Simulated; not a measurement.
Cell and atoms are relaxed with the symmetry kept. Start:

```
Cu Pd
1.0
     3.69000    0.00000    0.00000
     0.00000    3.69000    0.00000
     0.00000    0.00000    3.69000
Cu Pd
3 1
Direct
  0.00000 0.50000 0.50000
  0.50000 0.00000 0.50000
  0.50000 0.50000 0.00000
  0.00000 0.00000 0.00000
```

Computed with DFT PBE, scalar-relativistic, plane waves, PAW.

Plane waves to 420 eV, a k mesh through Γ of 12×12×12 on the computed 4-atom cell and Gaussian smearing (0.10 eV); no spin polarisation.

Question: What does it relax to?

Answer: The volume goes up by 0.30 Å³/atom to 12.86 Å³/atom, and the energy falls by 3.5 meV/atom. Final structure:
```cif
data_structure
_symmetry_space_group_name_H-M 'Pm-3m'
_symmetry_Int_Tables_number 221
_cell_length_a 3.7195
_cell_length_b 3.7195
_cell_length_c 3.7195
_cell_angle_alpha 90.000
_cell_angle_beta 90.000
_cell_angle_gamma 90.000
_cell_volume 51.46
loop_
_atom_site_label
_atom_site_type_symbol
_atom_site_symmetry_multiplicity
_atom_site_Wyckoff_symbol
_atom_site_fract_x
_atom_site_fract_y
_atom_site_fract_z
_atom_site_occupancy
Cu1 Cu 3 c 0.00000 0.50000 0.50000 1
Pd1 Pd 1 a 0.00000 0.00000 0.00000 1
```

Course of the relaxation (steps run on the plane waves of an earlier cell, and the basis is chosen afresh near the end, so energy and pressure can step there; trial steps that raised the energy were taken back; energies are free energies):

```tsv
step	E − E_final (meV/atom)	P (GPa)	V (Å³/atom)
1	3.5	3.79	12.56
2	0.4	1.01	12.78
3	0.2	0.05	12.86
4	0.0	0.02	12.86
```

Cost: 1 run of about 0.69 core-minutes, on Arm Neoverse V2 (shared hosts).